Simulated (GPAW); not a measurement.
The system is NbRh.

```
Rh Nb
1.0
     4.51000    0.00000    0.00000
     0.00000    2.81300    0.00000
     0.00000    0.00000    4.80800
Rh Nb
2 2
Direct
  0.75000 0.50000 0.32800
  0.25000 0.50000 0.67200
  0.75000 0.00000 0.81800
  0.25000 0.00000 0.18200
```

Base run:

* Program: GPAW 26.7.0
* Functional: r2SCAN
* Potentials or basis: GPAW PAW data sets (gpaw-data 1.2.1)
* Cutoff: 600 eV
* Basis: pw
* k mesh: 5 × 7 × 5
* Occupations: fermi-dirac, width 0.05 eV
* Spin: no spin polarisation
* Hubbard terms: Nb d U = 2 eV, Rh d U = 2 eV

Its results: band gap on the k mesh none (metal or under the smearing width); pressure 9.0 GPa; largest force 0.786 eV/Å.

Task: The run is repeated on the same cell with these changes: hubbard terms from Nb d U = 2 eV, Rh d U = 2 eV to none. What comes out?

Result: Band gap on the k mesh none (metal or under the smearing width); pressure 8.3 GPa; largest force 0.773 eV/Å.

Caveats: the PAW data sets were made with another functional, which shifts forces and pressure a little; U without spin polarisation on a metal has little footing (some runs); the U is typed as a test and isn't derived for this compound (some runs).

Not every run made on this cell is shown here.

Wall time of the runs with 4 atoms in the input: r2SCAN+U single point, 6.5 min; r2SCAN single point, 6.8 min. They ran on one thread of Intel Xeon Platinum 8259CL (Skylake/Cascade Lake). This isn't a like-for-like benchmark. The hosts were shared with other jobs, which can slow a run.
